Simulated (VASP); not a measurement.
Crystal: BaPbO3.

```xyz
5
Lattice="4.3622 0.0000 0.0000 0.0000 4.3622 0.0000 0.0000 0.0000 4.3622" Properties=species:S:1:pos:R:3 pbc="T T T"
Pb    0.0000    0.0000    0.0000
Ba    2.1811    2.1811    2.1811
O     2.1811    0.0000    0.0000
O     0.0000    0.0000    2.1811
O     0.0000    2.1811    0.0000
```

The cell comes from a database or a generator and needn't be the stable form of this composition.

* Program: VASP 6.6.1
* Task: single point
* Functional: PBE
* Potentials or basis: VASP PAW PBE potentials, release 64 (Pb_d, Ba_sv, O)
* Cutoff: 520 eV
* k mesh: 6 × 6 × 6
* Occupations: fermi-dirac, width 0.05 eV
* Spin: no spin polarisation

On this cell: pressure -0.2 GPa; largest force zero by symmetry; band gap on the k mesh none (metal or under the smearing width).

The same run follows on a disturbed copy (atoms moved at random, drawn with an rms of 0.05 Å):

```
Pb Ba O
1.0
     4.36222    0.00000    0.00000
     0.00000    4.36222    0.00000
     0.00000    0.00000    4.36222
Pb Ba O
1 1 3
Cartesian
  0.0088 0.0169 -0.0146
  2.2392 2.2213 2.1817
  2.1520 -0.0085 -0.0396
  0.0426 -0.0019 2.1691
  0.0053 2.1441 0.0097
```

**Question.** What changes?

**Answer.** The energy (extrapolated to zero smearing) moves by +7.1 meV/atom; pressure 0.1 GPa; largest force 0.739 eV/Å; band gap on the k mesh none (metal or under the smearing width).

Forces on the atoms (eV/Å):
```
Pb  -0.294 -0.518  0.064
Ba  -0.135 -0.054 -0.028
O    0.630 -0.080  0.007
O   -0.109 -0.082 -0.030
O   -0.092  0.734 -0.013
```

Stress tensor (GPa, compression positive):
```
 0.00 -0.01  0.02
-0.01  0.29  0.04
 0.02  0.04 -0.13
```

Of two timed runs behind this (PBE single point; inputs of 5 atoms), the shorter needed 21 s of wall time and the longer 1.8 min, on one MPI rank of Intel Xeon 6975P-C (Granite Rapids). Launch command: `mpirun -np 1 vasp_std > vasp.out`. The hosts were shared, so the times are rough.
